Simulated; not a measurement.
# Sensitivity of the gradients in K2CO3 to the input

This input was run with an electronic-structure code:

```yaml
crystal:
  lattice:
    - [5.7421280225, 0.0, 0.0]
    - [-2.8710640113, 4.9728287393, 0.0]
    - [0.0, 0.0, 6.81586195]
  atoms:
    - { symbol: K, position: [0.6666666667, 0.3333333333, 0.75] }
    - { symbol: K, position: [0.3333333333, 0.6666666667, 0.25] }
    - { symbol: K, position: [0.0, 0.0, 0.5] }
    - { symbol: K, position: [0.0, 0.0, 0.0] }
    - { symbol: C, position: [0.3333333333, 0.6666666667, 0.75] }
    - { symbol: C, position: [0.6666666667, 0.3333333333, 0.25] }
    - { symbol: O, position: [0.59379464, 0.79689732, 0.75] }
    - { symbol: O, position: [0.40620536, 0.20310268, 0.25] }
    - { symbol: O, position: [0.79689732, 0.59379464, 0.25] }
    - { symbol: O, position: [0.20310268, 0.79689732, 0.75] }
    - { symbol: O, position: [0.20310268, 0.40620536, 0.75] }
    - { symbol: O, position: [0.79689732, 0.20310268, 0.25] }
kpoints:
  mp_grid: { grid: [5, 5, 4] }
scf:
  occupations: { method: fermi_dirac, width: 0.02 }
  mixing: { preconditioner: none }
hamiltonian:
  xc: pbe
  pseudopotentials: { kind: paw }
output:
  forces: true
  stress: true
  populations: true
  efg:
    quadrupole_moments_barn: { K: 0.0603, O: -0.02558 }
    contact_densities: true
```

It converged. Of its output the block on the nuclei alone is shown, without the SCF iterations, energies, forces and stress (one atom of each set):

```
--- PAW observables at the nuclei: V_zz in 10²¹ V/m², potentials from the cell's mean, atoms counted from 1 ---
  atom   1  K  V_zz =    +4.329590   η = 0.0000   by run symmetry: allowed   C_q = +6.3127 MHz
            electrostatic potential = -2063.705169 V   contact ρ = 34766.719448 e/Å³
  atom   3  K  V_zz =    -0.479747   η = 0.0000   by run symmetry: allowed   C_q = -0.6995 MHz
            electrostatic potential = -2064.545259 V   contact ρ = 34767.067170 e/Å³
  atom   5  C  V_zz =    +2.633899   η = 0.0000   by run symmetry: allowed
            electrostatic potential = -408.278125 V   contact ρ = 867.247753 e/Å³
  atom   7  O  V_zz =   -11.613270   η = 0.9831   by run symmetry: allowed   C_q = +7.1831 MHz
            electrostatic potential = -619.501941 V   contact ρ = 2156.540242 e/Å³
```

Task: Can these gradients be trusted, and how do they compare with a run on standard settings?

Result: They agree with the standard run. Against the standard input the change is `scf.mixing.preconditioner`: not typed → none. A site carries the number of its first atom; V_zz in 10²¹ V/m².

```json
{"site": "K1", "atom": "1", "V_zz standard": "4.33", "η standard": "0.00", "V_zz here": "4.33", "η here": "0.00"}
{"site": "K3", "atom": "3", "V_zz standard": "-0.48", "η standard": "0.00", "V_zz here": "-0.48", "η here": "0.00"}
{"site": "C", "atom": "5", "V_zz standard": "2.63", "η standard": "0.00", "V_zz here": "2.63", "η here": "0.00"}
{"site": "O", "atom": "7", "V_zz standard": "-11.61", "η standard": "0.98", "V_zz here": "-11.61", "η here": "0.98"}
```

All printed values agree. Mixing, solver and start steer the path to self-consistency, not the state that is reached here. SCF iterations: 6 and 6.

Timing: of two timed runs behind this (inputs of 12 atoms), the shorter needed 13 s of wall time and the longer 14 s, on one thread of AMD EPYC 7R43 (Zen 3). Launch command: `dft run input.yaml --threads 1 --pin off --max-ram 2560MiB --backend cpu --events-out ev --progress --plain --runs-dir out`. The hosts were shared, so the times are rough. The program was a development build.
